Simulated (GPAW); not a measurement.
Crystal: ZrS2.

```xyz
3
Lattice="3.6914 0.0000 0.0000 -1.8457 3.1968 0.0000 0.0000 0.0000 6.0411" Properties=species:S:1:pos:R:3 pbc="T T T"
Zr    0.0000    0.0000    0.0000
S     0.0000    2.1312    1.4372
S     1.8457    1.0656    4.6038
```

The cell is a database's computed one.

```yaml
Program: GPAW 26.7.0
Task: relaxation of cell and atoms
Functional: PBEsol
Potentials_or_basis: PAW data sets generated in the run's folder for this functional
Cutoff: 600 eV
Basis: pw
k_mesh: 6 × 6 × 3
Occupations: fermi-dirac, width 0.05 eV
Spin: no spin polarisation
```

At the start: pressure -2.7 GPa; volume 23.76 Å³/atom.

Question: Where does the relaxation end?

Answer: Over 39 steps the energy falls by 8.1 meV/atom and the volume is 22.41 Å³/atom (-5.7 %); space group P-3m1 (No. 164, to 0.05 Å).

Step by step:
| step | energy change (eV) | largest force (eV/Å) | pressure (GPa) | volume (Å³) |
| --- | --- | --- | --- | --- |
| 1 | 0.0000 | 0.1816 | -2.74 | 71.29 |
| 2 | -0.0053 | 0.1198 | -2.30 | 71.00 |
| 3 | -0.0123 | 0.0083 | -1.48 | 70.47 |
| 4 | -0.0165 | 0.1270 | -0.43 | 69.80 |
| 5 | -0.0167 | 0.2373 | 0.55 | 69.12 |
| 6 | -0.0171 | 0.2277 | 0.49 | 69.14 |
| 7 | -0.0177 | 0.2092 | 0.40 | 69.16 |
| 8 | -0.0185 | 0.1827 | 0.26 | 69.20 |
| 9 | -0.0194 | 0.1498 | 0.09 | 69.24 |
| 10 | -0.0202 | 0.1125 | -0.10 | 69.28 |
| 11 | -0.0207 | 0.0733 | -0.29 | 69.31 |
| 12 | -0.0211 | 0.0358 | -0.46 | 69.32 |
| 13 | -0.0213 | 0.0009 | -0.60 | 69.30 |
| 14 | -0.0215 | 0.0269 | -0.68 | 69.24 |
| 15 | -0.0217 | 0.0435 | -0.68 | 69.13 |
| 16 | -0.0220 | 0.0459 | -0.58 | 68.96 |
| 17 | -0.0223 | 0.0322 | -0.38 | 68.73 |
| 18 | -0.0224 | 0.0033 | -0.08 | 68.46 |
| 19 | -0.0221 | 0.0317 | 0.24 | 68.17 |
| 20 | -0.0222 | 0.0302 | 0.23 | 68.18 |
| 21 | -0.0222 | 0.0273 | 0.20 | 68.19 |
| 22 | -0.0223 | 0.0232 | 0.16 | 68.20 |
| 23 | -0.0224 | 0.0181 | 0.12 | 68.22 |
| 24 | -0.0225 | 0.0127 | 0.07 | 68.24 |
| 25 | -0.0226 | 0.0072 | 0.02 | 68.26 |
| 26 | -0.0227 | 0.0023 | -0.04 | 68.28 |
| 27 | -0.0228 | 0.0017 | -0.09 | 68.30 |
| 28 | -0.0229 | 0.0040 | -0.13 | 68.31 |
| 29 | -0.0231 | 0.0034 | -0.16 | 68.31 |
| 30 | -0.0232 | 0.0008 | -0.17 | 68.30 |
| 31 | -0.0233 | 0.0089 | -0.16 | 68.27 |
| 32 | -0.0234 | 0.0201 | -0.12 | 68.22 |
| 33 | -0.0235 | 0.0313 | -0.08 | 68.14 |
| 34 | -0.0236 | 0.0384 | -0.05 | 68.06 |
| 35 | -0.0238 | 0.0377 | -0.05 | 67.96 |
| 36 | -0.0239 | 0.0281 | -0.09 | 67.85 |
| 37 | -0.0241 | 0.0132 | -0.14 | 67.70 |
| 38 | -0.0243 | 0.0025 | -0.14 | 67.50 |
| 39 | -0.0243 | 0.0037 | -0.04 | 67.23 |

Final structure:
```
Zr S
1.0
     3.62756    0.00000    0.00000
    -1.81378    3.14156    0.00000
     0.00000    0.00000    5.89933
Zr S
1 2
Direct
  0.00000 0.00000 0.00000
  0.33333 0.66667 0.24574
  0.66667 0.33333 0.75426
```

Caveat: the real-space grid changes only in steps as the cell moves; this functional lacks dispersion, which binds the layers, so the pressure and a relaxed spacing across them are unreliable.

Run time: the PBEsol cell relaxation behind this (3 atoms in its input) took 12 min on one thread of Arm Neoverse V1. The host was shared with other jobs.
